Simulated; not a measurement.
## Band structure of MgAu

```
Mg Au
1.0
     3.25900    0.00000    0.00000
     0.00000    3.25900    0.00000
     0.00000    0.00000    3.25900
Mg Au
1 1
Cartesian
  1.6295 1.6295 1.6295
  0.0000 0.0000 0.0000
```

Atoms are numbered in the order listed.

The conventional cell has a = 3.259 Å, b = 3.259 Å, c = 3.259 Å, α = 90.00°, β = 90.00°, γ = 90.00°. Mg (atom 1) is surrounded by 8 Au at 2.82 Å. Around Au (atom 2) lie 8 Mg at 2.82 Å.

The cell is COD entry 9008804, as deposited and not checked against the literature; nothing was relaxed.

The calculation used an electronic-structure code, DFT, PBE, all-electron LAPW, Dirac equation with spin-orbit coupling.

Numerical set-up: a Γ-centred 13×13×13 k mesh, Fermi–Dirac smearing of 0.05 eV, basis error target 0.25 meV/atom, no spin polarisation.

Points in fractions of the reciprocal vectors of this cell: Γ (0, 0, 0), X (0, 0.5, 0), M (0.5, 0.5, 0), R (0.5, 0.5, 0.5). The path joins them by straight lines in the order Γ–X–M–Γ–R–X–R–M; legs that retrace an earlier one aren't tabulated. Energies are in eV from the Fermi level.

(1) Is there a gap?

(2) List the levels between -5 and 5 eV at the symmetry points.

Results:

(1) none: bands cross the Fermi level, a metal.

(2) 
Γ: -4.08 (×4), -3.36 (×2), 4.63 (×2)
X: -4.36 (×2), -4.28 (×2), -3.61 (×2), -2.35 (×2)
M: -4.60 (×2), -4.38 (×2), -3.09 (×2), -1.68 (×2), -1.00 (×2), -0.49 (×2), 4.06 (×2)
R: -3.11 (×4), 0.96 (×2), 2.46 (×4), 2.63 (×2), 4.88 (×2)

The run behind this (2 atoms in its input) took 6.5 min (wall time) on one thread (processor not recorded). The program was a development build.
